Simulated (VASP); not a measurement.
# TiH2 (I4/mmm) in VASP: a series of runs, part 2 of 2

VASP 6.6.1. The steps go on from the part before.

### 3 Relaxation of the atoms, PBE, non-collinear spin, ferromagnetic start (atoms moved at random, drawn with an rms of 0.02 Å)

Input file INCAR:

```
PREC = Accurate
ENCUT = 520
EDIFF = 1E-7
ISMEAR = 0
SIGMA = 0.1
LREAL = False
LASPH = True
NELM = 60
ALGO = Normal
ISIF = 2
LWAVE = False
LCHARG = False
LNONCOLLINEAR = True
MAGMOM = 1 0 0 0 0 0 0 0 0
LORBIT = 11
LMAXMIX = 4
GGA = PE
IBRION = 2
NSW = 40
EDIFFG = -0.005
```

Input file KPOINTS:

```
regular mesh
0
Gamma
  9 9 9
```

Input file POSCAR:

```
TiH2
1.0
   -1.5965000000      1.5965000000      2.1335000000
    1.5965000000     -1.5965000000      2.1335000000
    1.5965000000      1.5965000000     -2.1335000000
Ti H
1 2
Selective dynamics
Direct
    0.0020630000      0.0057090000      0.0088370000  F F F
    0.2445550000      0.7427230000      0.4978510000  T T T
    0.7573560000      0.2481600000      0.5064350000  T T T
```

Potentials or basis: VASP PAW PBE potentials, release 64 (Ti_pv, H).

Started as:

```bash
cat potpaw_PBE.64/Ti_pv/POTCAR potpaw_PBE.64/H/POTCAR > POTCAR
mpirun -np 1 vasp_ncl > vasp.out
```

OUTCAR:

```text
PREC = Accurate
   ENCUT = 520
   EDIFF = 1E-7
   ISMEAR = 0
   LREAL = False
   LASPH = True
   NELM = 60
   ISIF = 2
   LNONCOLLINEAR = True
   LORBIT = 11
   GGA = PE
   IBRION = 2
   NSW = 40
   EDIFFG = -0.005

 ion  position               nearest neighbor table
   1  0.002  0.006  0.009-   2 1.89   3 1.90   3 1.91   2 1.92   2 1.93   3 1.93   2 1.94   3 1.94

   2  0.245  0.743  0.498-   1 1.89   1 1.92   1 1.93   1 1.94
   3  0.757  0.248  0.506-   1 1.90   1 1.91   1 1.93   1 1.94

  LATTYP: Found a body centered tetragonal cell.
 ALAT       =     3.1930000000
 C/A-ratio  =     1.3363607892

  Lattice vectors:

 A1 = (  -1.5965000000,   1.5965000000,   2.1335000000)
 A2 = (   1.5965000000,  -1.5965000000,   2.1335000000)
 A3 = (   1.5965000000,   1.5965000000,  -2.1335000000)

Analysis of symmetry for initial positions (statically):
=====================================================================
 Subroutine PRICEL returns:
 Original cell was already a primitive cell.

 Routine SETGRP: Setting up the symmetry group for a
 body centered tetragonal supercell.

 Subroutine GETGRP returns: Found  1 space group operations
 (whereof  1 operations were pure point group operations)
 out of a pool of 16 trial point group operations.

The static configuration has the point symmetry C_1 .

Analysis of symmetry for dynamics (positions and initial velocities):
=====================================================================
 Subroutine PRICEL returns:
 Original cell was already a primitive cell.

 Routine SETGRP: Setting up the symmetry group for a
 body centered tetragonal supercell.

 Subroutine GETGRP returns: Found  1 space group operations
 (whereof  1 operations were pure point group operations)
 out of a pool of 16 trial point group operations.

The dynamic configuration has the point symmetry C_1 .
[... 190 lines left out ...]
  Total       -0.0071992     -0.1798002     -0.1958208      0.0003766     -0.0941190      0.0169535
  in kB       -0.5302815    -13.2437296    -14.4237774      0.0277377     -6.9326201      1.2487593
  external PRESSURE =      -9.3992628 kB  Pullay stress =       0.0000000 kB
[... 178 lines left out ...]
--------------------------------------- Ionic step        6  -------------------------------------------

 number of electron      12.0000000 magnetization       0.0000001     -0.0000000     -0.0000000

 Free energy of the ion-electron system (eV)
  ---------------------------------------------------
  ext. energy  EPLUGINS =         0.00000000
  ---------------------------------------------------
  free energy    TOTEN  =       -16.04229314 eV

  energy without entropy =      -16.03509093  energy(sigma->0) =      -16.03869204

 E-fermi :   5.7176     XC(G=0): -11.4455

 val. band max:        5.7106889971   @ k =  -0.2222   0.1111   0.2222
 cond. band min:       5.7428654231   @ k =   0.1111   0.2222  -0.2222
 fundamental gap:      0.0321764259
 Fermi energy:         5.7176252359

 k-point     1 :       0.0000    0.0000    0.0000
  band No.  band energies     occupation
      1     -27.6430      1.00000
      2     -27.6430      1.00000
      3     -27.6428      1.00000
      4     -27.6428      1.00000
      5     -27.6279      1.00000
      6     -27.6279      1.00000
[... 589 lines left out ...]
     21      13.6882      0.00000
     22      13.6882      0.00000

 [... further k-points ...]

------------------------ aborting loop because EDIFF is reached ----------------------------------------

  FORCE on cell =-STRESS in cart. coord.  units (eV):
  Direction    XX          YY          ZZ          XY          YZ          ZX
  --------------------------------------------------------------------------------------
  -------------------------------------------------------------------------------------
  Total       -0.1002384     -0.1062258     -0.2064761      0.0000927      0.0022590      0.0005110
  in kB       -7.3833657     -7.8243849    -15.2086234      0.0068260      0.1663913      0.0376408
  external PRESSURE =     -10.1387913 kB  Pullay stress =       0.0000000 kB
[... 18 lines left out ...]
  FREE ENERGIE OF THE ION-ELECTRON SYSTEM (eV)
  ---------------------------------------------------
  free  energy   TOTEN  =       -16.0422931394 eV

  energy  without entropy=      -16.0350909338  energy(sigma->0) =      -16.03869204

 reached required accuracy - stopping structural energy minimisation

 total charge

# of ion       s       p       d       tot
------------------------------------------
    1        0.231   6.284   2.142   8.657
    2        0.579   0.018   0.000   0.597
    3        0.579   0.018   0.000   0.597
--------------------------------------------------
tot          1.389   6.319   2.142   9.850

 magnetization (x)

# of ion       s       p       d       tot
------------------------------------------
    1       -0.000  -0.000  -0.000  -0.000
    2        0.000   0.000   0.000   0.000
    3        0.000   0.000   0.000   0.000
--------------------------------------------------
tot         -0.000  -0.000  -0.000  -0.000

 magnetization (y)

# of ion       s       p       d       tot
------------------------------------------
    1        0.000  -0.000  -0.000  -0.000
    2       -0.000  -0.000   0.000  -0.000
    3        0.000  -0.000   0.000   0.000
--------------------------------------------------
tot          0.000  -0.000  -0.000  -0.000

 magnetization (z)

# of ion       s       p       d       tot
------------------------------------------
    1        0.000   0.000   0.000   0.000
    2       -0.000   0.000   0.000   0.000
    3       -0.000   0.000   0.000  -0.000
--------------------------------------------------
tot          0.000   0.000   0.000   0.000
```

CONTCAR:

```text
TiH2
   1.00000000000000
    -1.5965000000000000    1.5965000000000000    2.1335000000000002
     1.5965000000000000   -1.5965000000000000    2.1335000000000002
     1.5965000000000000    1.5965000000000000   -2.1335000000000002
  Ti              H
     1     2
Selective dynamics
Direct
     0.0020629999999997    0.0057090000000031    0.0088369999999998   F   F   F
     0.2521449342540777    0.7555859066938896    0.5088489923236125   T   T   T
     0.7520533353159874    0.2557168078515044    0.5086421462449887   T   T   T

  0.00000000E+00  0.00000000E+00  0.00000000E+00
  0.00000000E+00  0.00000000E+00  0.00000000E+00
  0.00000000E+00  0.00000000E+00  0.00000000E+00
```

Run time: 20 min. Hardware: 1 thread of Intel Xeon Platinum 8488C (Sapphire Rapids), shared host; peak memory 0.6 GiB.

What came out:

```
Free energy                                           : -16.0423 eV
Energy gained by relaxing                             : 1.6 meV/atom
Ionic steps                                           : 6
Pressure after relaxing                               : -1.0 GPa
Band gap on the k mesh                                : none (metal or under the smearing width)
Net moment                                            : 0.00 μB per cell
Valence electrons inside the program's atomic spheres : Ti 8.66; H 0.60
```

The path:
```tsv
step	energy change (eV)	largest force (eV/Å)	pressure (GPa)
1	0.0000	0.2390	-0.94
2	-0.0021	0.1860	-0.97
3	-0.0047	0.0406	-1.01
4	-0.0047	0.0370	-1.01
5	-0.0048	0.0228	-1.01
6	-0.0049	0.0034	-1.01
```

Final structure:
```xyz
3
Lattice="-1.5965 1.5965 2.1335 1.5965 -1.5965 2.1335 1.5965 1.5965 -2.1335" Properties=species:S:1:pos:R:3 pbc="T T T"
Ti    0.0199    0.0083   -0.0023
H     1.6161    0.0086    1.0644
H     0.0196    1.6044    1.0649
```

Levels at points of the mesh, in eV from the Fermi level:
```tsv
k point	band 10	band 11	band 12	band 13	band 14	band 15
(0.00, 0.00, 0.00)	-0.34	-0.34	-0.34	-0.06	-0.06	0.58
```

Moments on the atoms (μB; x, y, z):
```
Ti  0.00 0.00 0.00
H   0.00 0.00 0.00
H   0.00 0.00 0.00
```

### 4 Single point, PBE+D3 (volume scaled by 0.8)

Input file INCAR:

```
SYSTEM = TiH2
ALGO = Normal ; EDIFF = 1E-7
ENCUT = 500 ; GGA = PE
ISIF = 2 ; ISMEAR = 0
IVDW = 11 ; LASPH = .TRUE.
LCHARG = .FALSE. ; LREAL = .FALSE.
LWAVE = .FALSE. ; NBANDS = 10
NELM = 80 ; PREC = Accurate
SIGMA = 0.05
```

Input file KPOINTS:

```
k-points
0
G
  12 12 12
  0 0 0
```

Input file POSCAR:

```
TiH2
1.0
   -1.4820593146      1.4820593146      1.9805659553
    1.4820593146     -1.4820593146      1.9805659553
    1.4820593146      1.4820593146     -1.9805659553
Ti H
1 2
Direct
    0.0000000000      0.0000000000      0.0000000000
    0.2500000000      0.7500000000      0.5000000000
    0.7500000000      0.2500000000      0.5000000000
```

Potentials or basis: VASP PAW PBE potentials, release 54 (Ti, H).

Started as:

```bash
cat potpaw_PBE.54/Ti/POTCAR potpaw_PBE.54/H/POTCAR > POTCAR
mpirun -np 1 vasp_std > vasp.out
```

Wall time 22 s (1 thread of Intel Xeon Platinum 8488C (Sapphire Rapids), shared host); peak memory 0.17 GiB.

It converged, with:

```
Free energy                : -16.2820 eV
Pressure                   : 39.3 GPa
Band gap on the k mesh     : none (metal or under the smearing width)
Dispersion energy per atom : -0.295 eV
```

Stress tensor (GPa, compression positive):
```
41.00  0.00  0.00
 0.00 41.00  0.00
 0.00  0.00 36.01
```

Levels at points of the mesh, in eV from the Fermi level:
| k point | band 1 | band 2 | band 3 | band 4 | band 5 | band 6 |
| --- | --- | --- | --- | --- | --- | --- |
| (0.00, 0.00, 0.00) | -11.59 | -0.43 | -0.43 | -0.09 | 1.16 | 1.71 |
| (0.50, 0.00, 0.00) | -8.28 | -5.15 | -0.49 | 0.08 | 2.95 | 3.20 |
| (0.50, 0.50, 0.00) | -6.80 | -5.42 | -3.80 | 3.02 | 3.19 | 3.44 |
| (0.50, 0.50, 0.50) | -7.40 | -4.51 | -3.77 | 3.18 | 3.27 | 3.27 |

Caveat: pairwise dispersion overbinds metals, which lowers pressure and volume.

### 5 Single point, revTPSS+D4, collinear spin, ferromagnetic start (volume scaled by 1.04)

Input file INCAR:

```
SYSTEM = TiH2
  ALGO = Normal
  EDIFF = 1E-6
  ENCUT = 500
  ISIF = 2
  ISMEAR = 0
  ISPIN = 2
  IVDW = 13
  LASPH = .True.
  LCHARG = .True.
  LELF = .True.
  LMAXMIX = 4
  LMIXTAU = .True.
  LORBIT = 11
  LREAL = .False.
  LVHAR = .True.
  LWAVE = .False.
  MAGMOM = 1 1 0 0 0 0
  METAGGA = RTPSS
  NELM = 60
  PREC = Accurate
  SIGMA = 0.01
  VDW_A1 = 0.44880597
  VDW_A2 = 4.64042317
  VDW_S6 = 1.0
  VDW_S8 = 1.53089454
```

Input file TiH2.cif:

```cif
data_TiH2
_cell_length_a 3.23501798
_cell_length_b 3.23501798
_cell_length_c 4.32315118
_cell_angle_alpha 90.00000000
_cell_angle_beta 90.00000000
_cell_angle_gamma 90.00000000
_space_group_name_H-M_alt 'I4/mmm'
_space_group_name_Hall '-I 4 2'
_space_group_IT_number 139
loop_
_space_group_symop_operation_xyz
'x,y,z'
'-x,-y,-z'
'-y,x,z'
'y,-x,-z'
'-x,-y,z'
'x,y,-z'
'y,-x,z'
'-y,x,-z'
'x,-y,-z'
'-x,y,z'
'-y,-x,-z'
'y,x,z'
'-x,y,-z'
'x,-y,z'
'y,x,-z'
'-y,-x,z'
'x+1/2,y+1/2,z+1/2'
'-x+1/2,-y+1/2,-z+1/2'
'-y+1/2,x+1/2,z+1/2'
'y+1/2,-x+1/2,-z+1/2'
'-x+1/2,-y+1/2,z+1/2'
'x+1/2,y+1/2,-z+1/2'
'y+1/2,-x+1/2,z+1/2'
'-y+1/2,x+1/2,-z+1/2'
'x+1/2,-y+1/2,-z+1/2'
'-x+1/2,y+1/2,z+1/2'
'-y+1/2,-x+1/2,-z+1/2'
'y+1/2,x+1/2,z+1/2'
'-x+1/2,y+1/2,-z+1/2'
'x+1/2,-y+1/2,z+1/2'
'y+1/2,x+1/2,-z+1/2'
'-y+1/2,-x+1/2,z+1/2'
loop_
_atom_site_label
_atom_site_type_symbol
_atom_site_symmetry_multiplicity
_atom_site_Wyckoff_symbol
_atom_site_fract_x
_atom_site_fract_y
_atom_site_fract_z
_atom_site_occupancy
Ti1 Ti 2 a 0.0000000000 0.0000000000 0.0000000000 1
H1 H 4 d 0.5000000000 0.0000000000 0.2500000000 1
```

Input file KPOINTS:

```
k-points
0
Gamma
  4 4 3
  0 0 0
```

Input file POSCAR:

```
Ti H 
 1.0000000000000000
     3.2350179799999998    0.0000000000000000    0.0000000000000000
     0.0000000000000000    3.2350179799999998    0.0000000000000000
     0.0000000000000000    0.0000000000000000    4.3231511800000000
 Ti  H  
   2   4
Cartesian
  0.0000000000000000  0.0000000000000000  0.0000000000000000
  1.6175089899999999  1.6175089899999999  2.1615755900000000
  1.6175089899999997  0.0000000000000000  1.0807877950000000
  1.6175089899999999  0.0000000000000000  3.2423633850000000
  0.0000000000000000  1.6175089899999997  1.0807877950000000
  0.0000000000000000  1.6175089899999999  3.2423633850000000
```

Potentials or basis: VASP PAW PBE potentials, release 64 (Ti, H).

Started as:

```bash
ase convert -i cif -o vasp TiH2.cif POSCAR
cat potpaw_PBE.64/Ti/POTCAR potpaw_PBE.64/H/POTCAR > POTCAR
mpirun -np 1 vasp_std > vasp.out
```

It took 47 s on 1 thread of Intel Xeon Platinum 8488C (Sapphire Rapids), shared host; peak memory 0.17 GiB.

The run converged, but some of its settings lie outside the range that counts as converged (typed here: k = 4 × 4 × 3), so its numbers aren't taken as properties of the crystal.

What came out:

```
Free energy                                           : -33.0412 eV
Pressure                                              : -11.9 GPa
Band gap on the k mesh                                : none (metal or under the smearing width)
Net moment                                            : -0.08 μB per cell
Site moments                                          : Ti -0.04; H +0.00 μB
Valence electrons inside the program's atomic spheres : Ti 3.54; H 0.60
Dispersion energy per atom                            : -0.180 eV
```

Caveat: the k mesh is coarse (spacing up to 0.49 Å⁻¹), so the values aren't converged; the PAW data sets were made with another functional, which shifts forces and pressure a little; pairwise dispersion overbinds metals, which lowers pressure and volume.

### 6 For comparison

An earlier run on the cell as given: functional PBE; potentials or basis VASP PAW PBE potentials, release 64 (Ti_sv, H); cutoff 520 eV; k mesh 12 × 12 × 12; occupations fermi-dirac, width 0.05 eV; no spin polarisation.

* Pressure: -1.0 GPa
* Band gap on the k mesh: none (metal or under the smearing width)

### 7 Summary

```csv
task,level,potentials or basis,spin,cell,k mesh,cutoff (eV),smearing,atoms held fixed (from 0),gap on the mesh (eV),pressure (GPa)
relaxation of the atoms,PBE,"VASP PAW PBE potentials, release 64 (Ti_pv, H)","non-collinear, ferromagnetic start","atoms relaxed from: atoms moved at random, drawn with an rms of 0.02 Å",9 × 9 × 9,520,gaussian 0.1 eV,[0],none,-1.0
single point,PBE+D3,"VASP PAW PBE potentials, release 54 (Ti, H)",off,volume scaled by 0.8,12 × 12 × 12,500,gaussian 0.05 eV,-,none,39.3
single point,PBE,"VASP PAW PBE potentials, release 64 (Ti_sv, H)",off,as given,12 × 12 × 12,520,fermi-dirac 0.05 eV,-,none,-1.0
```

Caveats: pairwise dispersion overbinds metals, which lowers pressure and volume (some runs).

Total energies depend on the potentials used, so only differences within one code and one set of settings carry meaning.
